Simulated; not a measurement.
Crystal: LaGe3Ir.

```xyz
5
Lattice="-2.2236 2.2236 5.0518 2.2236 -2.2236 5.0518 2.2236 2.2236 -5.0518" Properties=species:S:1:pos:R:3 pbc="T T T"
Ir    0.0000    0.0000    2.4124
La    0.0000    0.0000    5.8452
Ge    0.0000    0.0000    0.0049
Ge    0.0000    2.2236    3.4618
Ge    2.2236    0.0000    3.4618
```

The cell is a database's computed one.

Base run:

- Program: an electronic-structure code
- Functional: PBEsol
- Potentials or basis: built-in PAW
- Cutoff: 420 eV
- Density cutoff: 1680 eV
- k mesh: 8 × 8 × 8
- Occupations: fermi-dirac, width 0.05 eV
- Spin: no spin polarisation
- Hubbard terms: Ir d U = 3 eV, La f U = 3 eV

Its results: band gap on the k mesh none (metal or under the smearing width); pressure -2.0 GPa; largest force 0.099 eV/Å.

**Question.** The run is repeated on the same cell with these changes: hubbard terms from Ir d U = 3 eV, La f U = 3 eV to Ir d U = 6 eV, La f U = 6 eV. What comes out?

**Answer.** Band gap on the k mesh none (metal or under the smearing width); pressure -1.6 GPa; largest force 0.195 eV/Å.

Caveats: the magnetic or orbital state may not be the lowest; U without spin polarisation on a metal has little footing; the PAW data sets come from PBE, with cores solved anew for the run's functional, which leaves a small shift of forces and pressure; the U is typed as a test and isn't derived for this compound.

Not every run made on this cell is shown here.

Time and hardware: of two timed runs behind this (PBEsol+U band structure; inputs of 5 atoms), the shorter needed 77 s of wall time and the longer 85 s, on one thread of Intel Xeon at 2.3 GHz. Launch command: `dft run input.yaml --threads 1 --pin off --max-ram 3584MiB --backend cpu --events-out ev --progress --plain --runs-dir out`. The hosts were shared, and the program was a development build.
